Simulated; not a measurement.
**SbS (P-1): electronic heat capacity and spin susceptibility from the density of states**

Computed with DFT r2SCAN, scalar-relativistic, plane waves, PAW.

Cutoff 500 eV; k points 12×8×4 on the computed 4-atom cell (Γ-centred); Gaussian smearing, width 0.10 eV; no spin polarisation.

Relaxed cell: P-1, a = 4.019 Å, b = 4.859 Å, c = 10.322 Å, α = 94.93°, β = 92.63°, γ = 90.05°, 4 atoms in the primitive cell. Whether it is the stable form of this composition wasn't checked.

The density of states at the Fermi level is 1.134 states/eV in the cell of 4 atoms (2 formula units; both spins, tetrahedra on a 18×12×6 mesh).

Question: What Sommerfeld coefficient and Pauli susceptibility does this give?

Answer: Per formula unit N(E_F) = 0.567 states/eV. γ = (π²/3) k_B² N(E_F) N_A = 2.357 mJ/(mol K²) per state/eV, so γ = 1.3 mJ/(mol K²), a mole of formula units. χ_P = μ_B² N(E_F) N_A = 3.23×10⁻⁵ emu/mol per state/eV gives 1.8×10⁻⁵ emu/mol. This is the bare band result: a measured γ of the same phase is as a rule larger by a factor 1 + λ from phonons and spin fluctuations, the spin part of χ is larger by the Stoner factor, and a measured χ also holds orbital and core terms. N(E_F) at one energy is sensitive to the mesh where the density of states has sharp peaks.

Spin-orbit coupling is left out, which matters for the bands of heavy elements. The cell holds layers, and where no dispersion correction was added their binding is poorly described.

Cost: 1 run of about 5.2 core-minutes, on Intel Xeon Platinum 8488C (Sapphire Rapids) (shared hosts).